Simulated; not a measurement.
## Formation energy of TiAu

Level of theory: DFT, r²SCAN, scalar-relativistic, no spin polarisation; plane waves to 500 eV with PAW datasets, Γ-centred 8×12×8 mesh, 0.05 eV Gaussian smearing; PAW files: the program's generated set soft_2.

The chain of runs began from a structure of the Materials Project database, expanded in volume; all values here are this work's own. Such entries can be computed or ordered models and not known phases.

Symmetry: Pmma, No. 51, orthorhombic system. Conventional cell: a = 4.691 Å, b = 2.875 Å, c = 4.935 Å, α = 90.00°, β = 90.00°, γ = 90.00°. Au (site symmetry mm2) has 8 Ti at 2.82 to 2.89 Å and 4 Au at 2.87 to 2.97 Å as nearest neighbours. Ti (site symmetry mm2) is surrounded by 8 Au at 2.82 to 2.89 Å and 4 Ti at 2.87 to 3.02 Å. (Neighbours are counted to 15 % beyond the shortest distance.)

The elements were computed in their standard states with the same datasets, cutoff and functional. Absolute energies hang on the potentials; compare differences alone.

Energy of the relaxed cell (4 atoms, smearing extrapolated to zero): -31337.339 eV. Elements, in eV/atom: Au -13163.509, Ti -2504.370.

What is the formation energy?

[-31337.339 − (2 × -13163.509 + 2 × -2504.370)] / 4 = -0.40 eV/atom, or -38 kJ per mole of atoms.

The value is for 0 K, without zero-point energy. A negative value shows stability against the elements alone, not against other compounds or structures.

These numbers lack spin–orbit coupling.

Run time: the r2SCAN single point behind this (4 atoms in its input) took 59 s of wall time on 4 threads of Arm Neoverse V2, with a peak memory of 1.5 GiB. The command was `dft run input.yaml --threads 4 --pin off --max-ram 7168MiB --backend cpu --events-out ev --progress --plain --runs-dir out`. The host was shared, so the time is rough. The program was a development build.
